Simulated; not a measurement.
MnAs: estimating a transition pressure

Theory: DFT PBE, scalar-relativistic, plane waves, PAW. All cells share a 420 eV cutoff and Γ-centred k meshes spaced about 0.3 Å⁻¹ or finer (0.25 for metals, 2π included). Collinear spin where magnetic atoms keep a moment.

All energies are static (0 K, no zero-point motion). A is the lowest cell of a structure search and has the structure of a cell as deposited in COD; the others are further forms relaxed alike. Coordination counts As atoms around Mn (those within 1.25 times the shortest such distance or 1.15 times the sum of covalent radii; a plus sign parts nearer from farther groups).

```json
{"form": "A", "structure": "nickel arsenide type, P6_3/mmc", "conventional cell": "a = 3.656 Å, c = 5.502 Å", "coordination": "Mn 6", "V (Å³/atom)": "15.93", "E over A (meV/atom)": "0"}
{"form": "B", "structure": "rock salt type, Fm-3m", "conventional cell": "a = 5.167 Å", "coordination": "Mn 6", "V (Å³/atom)": "17.25", "E over A (meV/atom)": "149"}
{"form": "C", "structure": "P4/nmm", "conventional cell": "a = 3.325 Å, c = 5.220 Å", "coordination": "Mn 5+1", "V (Å³/atom)": "14.43", "E over A (meV/atom)": "111"}
```

Problem. Which form overtakes A first under pressure, and at about what pressure, if compression is neglected?

Solution. With H = E + PV and fixed volumes, the enthalpies cross at P = ΔE/(V_A − V), and 1 eV/Å³ = 160.2 GPa. For C: 0.111 eV / 1.50 Å³ = 12 GPa. C comes first. B is not clearly denser than A, so pressure doesn't help it. The more open form is usually the softer one, so ΔV shrinks under load and the true crossing tends to lie higher; other dense phases may step in before it.

The magnetic state reached may not be the lowest. With atoms moved at random, A came back. B and C had no clear such test and can be saddle points. Some types were kept out of the candidates beforehand, so the set may lack a known form.

Wall time of the runs, where recorded: PBE cell relaxation (5 runs, 2 to 4 atoms), 24 to 80 s each on one thread; PBE phonon run, 3.8 min on 3 threads. They ran on AMD EPYC 9R45 (Zen 5). Launch command of the longest: `dft run input.yaml --threads 3 --pin off --max-ram 7680MiB --backend cpu --events-out ev --progress --plain --runs-dir out`. Each time covers all that its run computed. The hosts were shared, so the times are rough. The program was a development build.
